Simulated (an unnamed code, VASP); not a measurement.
# Cross-check of B27P27O (start site: O_i (void)) between VASP and the unnamed code, part 2 of 2

Aim: how closely do two programs agree when they are given the same cell, functional and k mesh? The cell is taken from a series of runs on this material, whose earlier steps may have relaxed, scaled, displaced or heated it; both programs get it as it stands.

VASP 6.6.1 and the unnamed code.

So far. Step 2 (VASP: single point, r2SCAN, pair 1): The run ends at a pressure of 2.61 GPa, with forces up to 0.95 eV/Å.

## 5. The unnamed code: single point, r2SCAN, pair 2

Level of this step: the unnamed code beside VASP: Kohn-Sham DFT, plane waves, r2SCAN (unnamed code).

With cell and atoms fixed, the geometry can't cause a difference; cores, projectors, grids and the points listed under the comparison can.

The cell is taken from a series of runs on this material, whose earlier steps may have relaxed, scaled, displaced or heated it; both programs get it as it stands.

Contents of input.yaml:

```yaml
crystal:
  checkpoint: "../qm1_M1.relax.run"
  host: checkpoint
basis:
  ecutwfc: 500
  xc_grid: 2
hamiltonian:
  xc: r2scan
  pseudopotentials: { kind: paw, paw: { folder: soft_1 } }
kpoints:
  mp_grid: { grid: [2, 2, 2], shift: [0.5, 0.5, 0.5] }
scf:
  occupations: { method: fixed }
  max_iter: 100
output:
  forces: true
  eigenvalues: true
  charged_corrections: { defect_position: [0.75, 0.083333, 0.75] }
checkpoint:
  read: "../qm1_M1.relax.run"
  write: "../qm1_M1.point_neutral.run"
  compress: false
  write_wavefunctions: false
  write_every: 100000
```

The run is started by

```bash
> dft run input.yaml --threads 4 --pin off --max-ram 7536MiB --backend cpu --events-out ev --progress --plain --runs-dir out
```

Numbers of over 12 decimals in the logs are rounded to 6 here.

Output:

```text
Warning: checkpoint.read: spin treatment differs: saved collinear, current unpolarized; the saved charge density seeds this run and the saved magnetisation is not carried: this deck is unpolarised; the saved density holds an absolute magnetisation of 1.0e0 μB; saved orbitals and DFT+U occupations are not carried; the saved kinetic-energy density and PAW projector densities are carried summed over spin
[...]
max |Σ_I F_I| component: 4.84e-3 eV/Å
--- Band table (eV) ---
  k-point 0: bands = [... 107 lower, 8.1528, 8.4101, 8.9731, 9.0608, 11.0291, 11.1880, 11.2222, 11.3968, ... 13 higher]
  k-point 1: bands = [... 107 lower, 8.1199, 8.1948, 8.5760, 8.7144, 11.1513, 11.7001, 11.9460, 12.0458, ... 13 higher]
  k-point 2: bands = [... 107 lower, 8.0827, 8.3671, 8.6084, 8.7015, 11.1571, 11.6862, 11.9492, 12.0475, ... 13 higher]
  k-point 3: bands = [... 107 lower, 8.0630, 8.4588, 8.6179, 8.9265, 10.9086, 11.6238, 11.9515, 12.0459, ... 13 higher]
[key lines of the parts left out:]
SCF converged after 7 iterations
Free energy (F): -25316.400818 eV
Fermi energy:    9.060776 eV
```

Wall time 38 s (4 threads of Arm Neoverse V1, shared host); peak memory 2.7 GiB.

## 6. VASP: single point, r2SCAN, pair 2

The same cell, functional and mesh now go to VASP, with its own data sets.

Contents of INCAR:

```
SYSTEM = B27P27O
PREC = Accurate
ENCUT = 580
EDIFF = 1E-06
NELM = 120
ISMEAR = 0
SIGMA = 0.01
LREAL = Auto
ALGO = Normal
METAGGA = R2SCAN
LASPH = .TRUE.
NBANDS = 152
LORBIT = 11
LWAVE = .FALSE.
LCHARG = .FALSE.
ISIF = 2
ISYM = 0
GGA_COMPAT = .FALSE.
EFERMI = MIDGAP
LMIXTAU = .TRUE.
KPAR = 4
```

Contents of POSCAR:

```
B27P27O
1.0
    0.0000000000      6.8045562257      6.8045562257
    6.8045562257      0.0000000000      6.8045562257
    6.8045562257      6.8045562257      0.0000000000
B P O
27 27 1
Direct
    0.9993373525      0.0016062239      0.9988577306
    0.9955729273      0.0007638400      0.3351473941
    0.0238612541      0.9977679310      0.6498617326
    0.9931878795      0.3385269087      0.9992609587
    0.9979618476      0.3340679189      0.3339666930
    0.9993890574      0.3344086959      0.6655756515
    0.0117315915      0.6599865286      0.9987358964
    0.9993354191      0.6672854563      0.3328374307
    0.9991302587      0.6684948203      0.6661572776
    0.3147348125      0.0034941311      0.0006397241
    0.3351870202      0.0015171641      0.3263203468
    0.3356214959      0.0006426685      0.6623950661
    0.3260774182      0.3365087730      0.9999856950
    0.3315512788      0.3343970525      0.3322564665
    0.3311041234      0.3343295276      0.6661027901
    0.3333936857      0.6662782474      0.9987148966
    0.3313102574      0.6679318053      0.3322598653
    0.3379626855      0.6651358509      0.6626226210
    0.6219987714      0.0143205409      0.0075747979
    0.6654696574      0.0011081404      0.3311310009
    0.6624310825      0.0010889901      0.6697470939
    0.6627033336      0.3344642792      0.0000433904
    0.6641627346      0.3343846193      0.3337687679
    0.6668050775      0.3298330052      0.6688278538
    0.6608553665      0.6723777933      0.0001654591
    0.6675688094      0.6672683055      0.3303092672
    0.6671216009      0.6670051323      0.6654005836
    0.2477543799      0.2511298300      0.2488508721
    0.2491196689      0.2506887099      0.5817184701
    0.2423019214      0.2532010151      0.9158914013
    0.2489694470      0.5837370033      0.2487699952
    0.2490717548      0.5841051185      0.5820624391
    0.2548110062      0.5798301174      0.9137042492
    0.2447362824      0.9177230404      0.2494043857
    0.2637095967      0.9153989086      0.5699186363
    0.2460284567      0.9165807065      0.9130709476
    0.5814330947      0.2509120693      0.2494757993
    0.5811965723      0.2500357759      0.5841122512
    0.5692994455      0.2587387545      0.9190710108
    0.5812162235      0.5845300625      0.2493094568
    0.5874227445      0.5804642137      0.5808691854
    0.5829120818      0.5844681353      0.9156657182
    0.5807822892      0.9170795242      0.2494420842
    0.5847857523      0.9172068323      0.5813874338
    0.5548327267      0.9219076072      0.9205917166
    0.9136340544      0.2514561101      0.2500040709
    0.9189595532      0.2467791892      0.5841233239
    0.9130312604      0.2510369596      0.9154919587
    0.9179159415      0.5842956023      0.2475155010
    0.9166960635      0.5841217364      0.5825042868
    0.9133953806      0.5893831014      0.9158741026
    0.9149849813      0.9173278904      0.2482244040
    0.9163186244      0.9178624100      0.5851312941
    0.9699563655      0.8999264201      0.8941052490
    0.7858409651      0.9575829675      0.9012244862
```

Contents of KPOINTS:

```
Points of the shifted mesh
8
Reciprocal
 0.2500000000  0.2500000000  0.2500000000 1
 0.2500000000  0.2500000000  0.7500000000 1
 0.2500000000  0.7500000000  0.2500000000 1
 0.2500000000  0.7500000000  0.7500000000 1
 0.7500000000  0.2500000000  0.2500000000 1
 0.7500000000  0.2500000000  0.7500000000 1
 0.7500000000  0.7500000000  0.2500000000 1
 0.7500000000  0.7500000000  0.7500000000 1
```

The projector-augmented-wave data sets are B, P and O (PBE family, release 64).

The run is started by

```bash
> mpirun -np 8 vasp_std
```

Output:

```text
[banner, memory and clock lines left out]
running    8 mpi-ranks, on    1 nodes
[...]
[... a notice as in an earlier step ...]

 [... a notice as in an earlier step ...]

 LDA part: xc-table for (None), standard interpolation
 POSCAR, INCAR and KPOINTS ok, starting setup
[...]
entering main loop
       N       E                     dE             d eps       ncg     rms          rms(c)
DAV:   1     0.690550743794E+03    0.69055E+03   -0.10917E+05  2432   0.148E+03
DAV:   2    -0.448123435863E+03   -0.11387E+04   -0.10712E+04  2944   0.247E+02
DAV:   3    -0.525957621085E+03   -0.77834E+02   -0.76776E+02  3024   0.601E+01
DAV:   4    -0.527571786063E+03   -0.16142E+01   -0.16030E+01  3032   0.924E+00
[...]
DAV:  17    -0.473328946686E+03   -0.48647E-04   -0.13973E-04  2672   0.452E-02    0.530E-02
DAV:  18    -0.473328918583E+03    0.28103E-04   -0.15625E-05  2992   0.114E-02    0.438E-02
DAV:  19    -0.473328918265E+03    0.31754E-06   -0.22613E-06  2136   0.423E-03
   1 F= -.47332892E+03 E0= -.47332892E+03  d E =0.000000E+00
```

OUTCAR, selected parts (step 6):

```text
  Total        9.9161591     10.2285934     10.4810297     -9.6031031      7.7942684    -10.1054271
  in kB       25.2130074     26.0074086     26.6492578    -24.4170256     19.8178494    -25.6942438
  external PRESSURE =      25.9565580 kB  Pullay stress =       0.0000000 kB

 POSITION                                       TOTAL-FORCE (eV/Angst)
 -----------------------------------------------------------------------------------
      6.80771     13.59683      6.81098        -0.106483     -0.010914     -0.059581
      2.28573      9.05496      6.77963        -0.001313     -0.046748      0.028930
     11.21139      4.58439      6.95173        -0.111088      0.143192     -0.035942
      9.10305     13.55773      9.06173         0.000133      0.043686     -0.058056
      4.54568      9.06318      9.06387        -0.084438     -0.047667     -0.044191
      6.80445     11.32935      9.07590        -0.025416      0.006258     -0.053458
     11.28687      6.87578      4.57074        -0.093672     -0.001147      0.112386
      6.80539      9.06485     11.34062        -0.023561     -0.067012      0.009560
      9.08172     11.33154     11.34745        -0.002158     -0.002337      0.010483
      0.02813      2.14598      2.16541        -0.022963     -0.016005     -0.028319
      2.23079      4.50126      2.29112        -0.050279      0.053376     -0.030632
      4.51168      6.79106      2.28813        -0.048399     -0.042573     -0.017833
      9.09425      9.02327      4.50860        -0.033180     -0.056361      0.063144
      4.53628      4.51692      4.53148        -0.071736      0.008539     -0.013261
[...]
-----------------------------------------------------------------------------------
    total drift:                                0.020211      0.004550     -0.009385

  FREE ENERGIE OF THE ION-ELECTRON SYSTEM (eV)
  ---------------------------------------------------
  free  energy   TOTEN  =      -473.3289182653 eV

  energy  without entropy=     -473.3289182653  energy(sigma->0) =     -473.32891827

[... 2 parts as in an earlier step ...]
```

The run ends at a pressure of 2.60 GPa, with forces up to 0.57 eV/Å.

## 7. Side by side

The two programs side by side:

| quantity | unnamed code | VASP | difference |
| --- | --- | --- | --- |
| gap on the k mesh (eV) | 1.848 | 1.878 | -0.030 |

Forces on 7 of the 55 atoms, those with the largest forces and the largest differences (eV/Å; atoms numbered as in POSCAR):

| atom | unnamed code x, y, z | VASP x, y, z |
| --- | --- | --- |
| B3 | -0.111, 0.137, -0.042 | -0.111, 0.143, -0.036 |
| B7 | -0.096, -0.002, 0.101 | -0.094, -0.001, 0.112 |
| B19 | 0.047, -0.011, -0.020 | 0.167, -0.077, -0.113 |
| P36 | 0.036, 0.121, 0.096 | 0.047, 0.128, 0.099 |
| P48 | 0.032, -0.086, 0.106 | 0.030, -0.086, 0.107 |
| P54 | 0.279, -0.255, -0.268 | 0.293, -0.361, -0.332 |
| O55 | -0.054, 0.026, 0.091 | -0.185, 0.177, 0.223 |

The forces differ by 25 meV/Å r.m.s., which is 35.4 % of the r.m.s. force of 0.070 eV/Å (both taken over all components). A gap on the mesh is an upper bound, since the band edges may lie between its points.

## 8. What came out

* r.m.s. force difference (single point, r2SCAN, pair 1): 24 meV/Å
* r.m.s. force difference (single point, r2SCAN, pair 2): 25 meV/Å

In words: The r.m.s. force difference is 25 meV/Å (single point, r2SCAN, pair 2), beyond the 12 meV/Å picked in this series as the mark of a large difference. What causes the difference of the single point, r2SCAN, pair 1 pair stays open here. What causes the difference of the single point, r2SCAN, pair 2 pair stays open here. How closely two codes agree says nothing of how well the functional describes the real material.

[Lines on the potential files, build, host, timing and source positions are cut from VASP's logs without a mark.]

[Logs are printed without paths, hosts, clocks, repeated set-up lines and the standing remarks that a program may print on its own settings, such as how far it seeks lower states.]

[Hosts, paths, dates, database ids (printed as entryN), source tags and the programs' standing remarks are cut or masked in the printed files.]

[VASP runs that did not converge can be left out without a line of their own.]
